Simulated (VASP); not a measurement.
# LaAg: equation of state with r2SCAN

LaAg:

```
La Ag
1.0
     3.76000    0.00000    0.00000
     0.00000    3.76000    0.00000
     0.00000    0.00000    3.76000
La Ag
1 1
Cartesian
  1.8800 1.8800 1.8800
  0.0000 0.0000 0.0000
```

- Program: VASP 6.6.1
- Task: equation of state
- Functional: r2SCAN
- Potentials or basis: VASP PAW PBE potentials, release 64 (La, Ag)
- Cutoff: 520 eV
- k mesh: 7 × 7 × 7
- Occupations: fermi-dirac, width 0.05 eV
- Spin: no spin polarisation

| Item | Value |
| --- | --- |
| Equilibrium volume | 27.76 Å³/atom |
| Bulk modulus | 53 GPa |
| Pressure derivative of the bulk modulus | 4.3 |

Energy against volume, from the lowest point:
```
volume (Å³/atom)  energy (meV/atom)
          24.984              55.64
          25.516              35.02
          26.047              19.64
          26.579               8.96
          27.110               2.55
          27.642               0.00
          28.173               0.90
```

All runs of the series together: 5 min on 1 thread of AMD EPYC 9R45 96-Core Processor (Zen 5), on a shared host.

Caveat: the PAW data sets were made with another functional, which shifts forces and pressure a little. Spin-orbit coupling is left out, which matters for the levels of La.
